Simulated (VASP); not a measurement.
## LaSe: equation of state with PBE

The system is LaSe.

```
CELL_PARAMETERS angstrom
3.71358 0.00000 0.00000
0.00000 3.71358 0.00000
0.00000 0.00000 3.71358
ATOMIC_POSITIONS crystal
La 0.00000 0.00000 0.00000
Se 0.50000 0.50000 0.50000
```

The cell comes from a database or a generator and needn't be the stable form of this composition.

| Quantity | Value |
| --- | --- |
| Program | VASP 6.6.1 |
| Task | equation of state |
| Functional | PBE |
| Potentials or basis | VASP PAW PBE potentials, release 64 (La, Se) |
| Cutoff | 520 eV |
| k mesh | 7 × 7 × 7 |
| Occupations | fermi-dirac, width 0.05 eV |
| Spin | no spin polarisation |
| Further INCAR settings | ALGO = Normal; EDIFF = 1e-07; NBANDS = 16 |

```
Equilibrium volume                      : 25.58 Å³/atom
Bulk modulus                            : 68 GPa
Pressure derivative of the bulk modulus : 4.3
```

Energy against volume, from the lowest point:
```tsv
volume (Å³/atom)	energy (meV/atom)
24.070	20.98
24.582	8.80
25.094	1.99
25.606	0.00
26.118	2.34
26.631	8.57
27.143	18.30
```

All runs of the series together: 69 s on 1 thread of Intel(R) Xeon(R) 6975P-C (Granite Rapids), with other jobs on the host.

The run has no spin-orbit coupling, so splittings on La are missing.
